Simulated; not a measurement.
## Spin-resolved density of states of FePt3 (Pm-3m)

The source of the geometry is a structure as deposited in COD; atoms and cell stay fixed.

Settings: LDA, 8×8×8 k mesh, Fermi–Dirac smearing of 0.05 eV. LAPW is all-electron LAPW. Site moments are integrated in spheres about the atoms.

The input and its command:

```yaml
crystal:
  lattice:
    - [3.864, 0.0, 0.0]
    - [0.0, 3.864, 0.0]
    - [0.0, 0.0, 3.864]
  atoms:
    - { symbol: Fe, position: [0.0, 0.0, 0.0], spin: 3.1 }
    - { symbol: Pt, position: [0.0, 0.5, 0.5], spin: 0.3 }
    - { symbol: Pt, position: [0.5, 0.0, 0.5], spin: 0.3 }
    - { symbol: Pt, position: [0.5, 0.5, 0.0], spin: 0.3 }
magnetization:
  spin_polarized: true
kpoints:
  mp_grid: { grid: [8, 8, 8] }
scf:
  occupations: { method: fermi_dirac, width: 0.05 }
  lower_state_search: "off"
hamiltonian:
  xc: lda
  pseudopotentials: { kind: all_electron, lapw: { basis_error: 0.001 } }
output:
  forces: true
  stress: true
  eigenvalues: false
  populations: true
  dos: { projected: true, de: 0.1, e_range: [-8, 5] }
```

Command: `dft run input.yaml --threads 2 --pin off --max-ram 6144MiB --backend cpu --events-out ev --progress --plain --runs-dir out`

Density of states, smoothed by a Gaussian of 0.15 eV:

```csv
E − E_F (eV),majority (states/eV/cell),minority (states/eV/cell)
-7.00,1.05,0.77
-6.60,2.36,1.29
-6.20,3.06,2.60
-5.80,2.75,3.11
-5.40,2.19,2.51
-5.00,2.20,2.04
-4.60,2.96,2.15
-4.20,3.16,2.66
-3.80,4.33,3.08
-3.40,3.55,2.01
-3.00,3.60,2.75
-2.60,3.43,3.21
-2.20,2.85,2.79
-1.80,2.58,2.98
-1.40,3.18,2.46
-1.00,3.90,1.62
-0.60,1.80,0.92
-0.20,1.60,1.83
0.20,1.21,4.51
0.60,0.74,3.92
1.00,0.37,2.27
1.40,0.24,0.99
1.80,0.34,0.70
2.20,0.58,0.55
2.60,0.62,0.59
3.00,0.65,0.58
3.40,0.55,0.63
3.80,0.45,0.58
4.20,0.43,0.48
```

Task: What spin moment does the cell carry?

Result: 4.04 μB. Site moments (μB): Fe1 3.15, Pt2 0.31, Pt3 0.31, Pt4 0.31.

Löwdin populations of d and f shells (filled inner shells left out):

| shell | up | down |
| --- | --- | --- |
| Fe1 3d | 4.86 | 1.72 |
| Pt2 5d | 4.64 | 4.31 |
| Pt3 5d | 4.64 | 4.31 |
| Pt4 5d | 4.64 | 4.31 |

The runs typed with the search for lower states off end where their start leads. Spin–orbit coupling is left out although heavy atoms are present. None of this fixes the real material's magnetic order: only patterns that fit the cell were computed, without spin fluctuations and on one mesh and smearing, with a functional that can overstate moments.

Time and hardware: the run behind this (4 atoms in its input) took 2.3 min on 2 threads of Arm Neoverse V2, with a peak memory of 1.1 GiB. The host was shared, so the time is rough. The program was a development build.
